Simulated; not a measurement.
# How SnPt stores the work of compression

Theory: DFT PBEsol, scalar-relativistic, plane waves, PAW. (420 eV cutoff, 12×12×8 k-mesh, Gaussian smearing of 0.10 eV, no spin polarisation)

The relaxed crystal:

```xyz
4
Lattice="4.1241 0.0000 0.0000 -2.0620 3.5716 0.0000 0.0000 0.0000 5.4392" Properties=species:S:1:pos:R:3 pbc="T T T"
Sn    0.0000    2.3810    1.3598
Sn    2.0620    1.1905    4.0794
Pt    0.0000    0.0000    0.0000
Pt    0.0000    0.0000    2.7196
```

Cell and atoms were relaxed at each target pressure within the start's symmetry (P6_3/mmc), at zero temperature; other phases can be more stable under pressure. H = E + PV with P the target; E is the free energy at the smearing used, whose derivative the pressure is, per atom and counted from zero pressure.

Spin–orbit coupling is left out, which can shift energies with elements as heavy as these.

```
P (GPa) V (Å³/atom) E − E0 (meV) H − H0 (meV)
      0       20.029           0.0           0.0
      2       19.769           1.6         248.4
      5       19.405           9.5         615.0
     10       18.886          33.6        1212.4
     20       18.044         111.3        2363.7
     40       16.820         335.7        4534.9
```

Problem. Thermodynamics gives dH/dP = V along a relaxed path. Integrate V over P by the trapezoid rule and compare with the computed enthalpies.

Solution. With 1 eV/Å³ = 160.22 GPa, each step adds the mean volume times ΔP / 160.22:
| P (GPa) | ∫V dP (meV) | H − H0 (meV) | difference (meV) |
| --- | --- | --- | --- |
| 2 | 248.4 | 248.4 | 0.0 |
| 5 | 615.2 | 615.0 | 0.1 |
| 10 | 1212.6 | 1212.4 | 0.3 |
| 20 | 2365.1 | 2363.7 | 1.4 |
| 40 | 4541.1 | 4534.9 | 6.2 |

V(P) curves upward, so the trapezoid rule runs high; integrating a smooth curve through the same points (P as a polynomial of degree 4 in ln V) puts that excess at about 6.1 meV at 40 GPa, against the 6.2 meV found.

Problem. At 40 GPa, how much of the enthalpy change is stored energy and how much is the PV term?

Solution. E rises by 336 meV/atom and PV is 40 × 16.820 / 160.22 = 4199 meV/atom, so PV makes 93 % of ΔH. So between rival structures at high pressure a small difference in volume can outweigh the difference in energy: 1 % of this volume is worth 42.0 meV/atom at this pressure.

Problem. What bulk modulus do the lowest pressures give, and how is the compression shared among the axes?

Solution. From the pressures that the runs reached, -2.02 GPa (20.318 Å³) and 1.97 GPa (19.769 Å³), B = −ΔP/Δln V = 3.99 / 0.0274 = 146 GPa, a mean over that range. The linear compressibilities −Δln(length)/ΔP are 2.63 along a, 2.63 along b, 1.60 along c (in TPa⁻¹). With fixed angles they add up to 1/B: 6.87 against 6.87. Softest: a and b, at 38 % of the volume change per axis.

Cost: 7 of the runs behind this (inputs of 4 atoms) took 83 s to 2.1 min of wall time each (median 1.7 min), on one thread of Arm Neoverse N1 or Arm Neoverse V2. Of these: PBEsol cell relaxation, 83 s. Launch command: `dft run input.yaml --threads 1 --pin off --max-ram 2560MiB --backend cpu --events-out ev --progress --plain --runs-dir out`. The hosts were shared, and the program was a development build.
